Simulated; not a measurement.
Notes on Ca2ZnN2

```xyz
5
Lattice="0.0000 3.6077 0.0000 3.6077 0.0000 0.0000 1.8038 1.8038 -6.3719" Properties=species:S:1:pos:R:3 pbc="T T T"
Zn    0.0000    0.0000    0.0000
Ca    1.8038    1.8038   -2.0900
Ca    3.6077    3.6077   -4.2819
N     1.8038    1.8038   -4.5177
N     3.6077    3.6077   -1.8542
```

Single point with PBE, no spin polarisation. Cutoff 420 eV, PAW datasets, 7×7×7 Γ-centred k mesh, fermi-dirac filling (width 0.1 eV).

Stress: The pressure is -1.8 GPa (compression positive), so with the atoms held at these fractions the cell would first shrink. The principal stresses -3.1, -1.1, -1.1 GPa differ, so its shape would change too.
Electronic structure: The gap is 0.79 eV, indirect (the least direct gap found is 0.94 eV). A semilocal functional usually gives too small a gap.
Contacts: Zn–N at 1.85 Å: least valence density 0.85 e/Å³ and ELF 0.38 there. Ca–N at 2.43 Å: least valence density 0.26 e/Å³ and ELF 0.11 there, a closed-shell (ionic or weak) contact. These are pseudo-fields; inside the PAW spheres they differ from the all-electron ones.
Formation energy: -0.69 eV an atom against the elements' usual phases (free molecules for gases, crystals otherwise, with no correction for O₂ or N₂), so it is bound against them; other compounds may still compete. Relaxing would lower it.
Forces: The largest is on N4 (and as large on other atoms): 0.07 eV/Å, components (0.00, 0.00, -0.07). It makes 0° with the line to a nearest neighbour, Zn1 at 1.85 Å, pointing towards it.

Origin: a database entry at a rescaled volume.

Cost: the run behind this (5 atoms in its input) took 35 s (wall time) on one thread (processor not recorded). The program was a development build.
